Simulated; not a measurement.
**WO3: what symmetry allows forces and stress to be**

```
CELL_PARAMETERS angstrom
3.60870 0.00000 0.00000
0.00000 3.83707 0.00000
0.00000 0.00000 3.83707
ATOMIC_POSITIONS crystal
W 0.00000 0.00000 0.00000
O 0.97771 0.00000 0.50000
O 0.02229 0.50000 0.00000
O 0.50000 0.00000 0.00000
```

The calculation used DFT PBE+U, scalar-relativistic, plane waves, PAW.

Settings: cutoff 420 eV, Γ-centred mesh 8×8×8 on the computed 4-atom cell, Gaussian smearing of 0.02 eV; U_eff W 6.20 eV on the d shells (Löwdin-orthogonalised atomic orbitals); no spin polarisation.

This distorted cell has space group P-4m2, with 8 operations.

Q: Without a calculation: in which directions can each atom feel a force?

A: A force must be left unchanged by every operation that keeps its atom in place, so it lies in the space that those operations leave fixed. Atoms that the group maps onto each other feel forces of one size.
| atom | site symmetry | operations at the site | equivalent to atom | allowed force (Cartesian) |
| --- | --- | --- | --- | --- |
| W1 | -4m2 | 8 | 1 | none |
| O2 | 2mm. | 4 | 2 | along (1.00, 0.00, 0.00) |
| O3 | 2mm. | 4 | 2 | along (1.00, 0.00, 0.00) |
| O4 | -4m2 | 8 | 4 | none |

That leaves 1 independent force component of 12. A relaxation in this cell that keeps the symmetry moves the atoms in these directions alone.

Q: And the stress tensor?

A: It must be invariant under the point group, which leaves 2 independent components: yz, xz, xy vanish; yy = zz.

Q: Do the computed values obey this?

A: Yes. Forces (eV/Å):
```
W1   0.000  0.000  0.000
O2   0.301  0.000  0.000
O3  -0.301  0.000  0.000
O4   0.000  0.000  0.000
```

Stress (GPa, compression positive, xx yy zz yz xz xy): 46.90 0.65 0.65 0.00 0.00 0.00. The program imposes the same operations on density, forces and stress, so this confirms the analysis and is no independent test of the calculation.

Spin–orbit coupling is left out, which can shift energies with elements as heavy as these.

This form isn't the usual stable structure of the compound.

Time and hardware: the PBE+U single point behind this (4 atoms in its input) took 13 s of wall time on one thread (processor not recorded). The program was a development build.
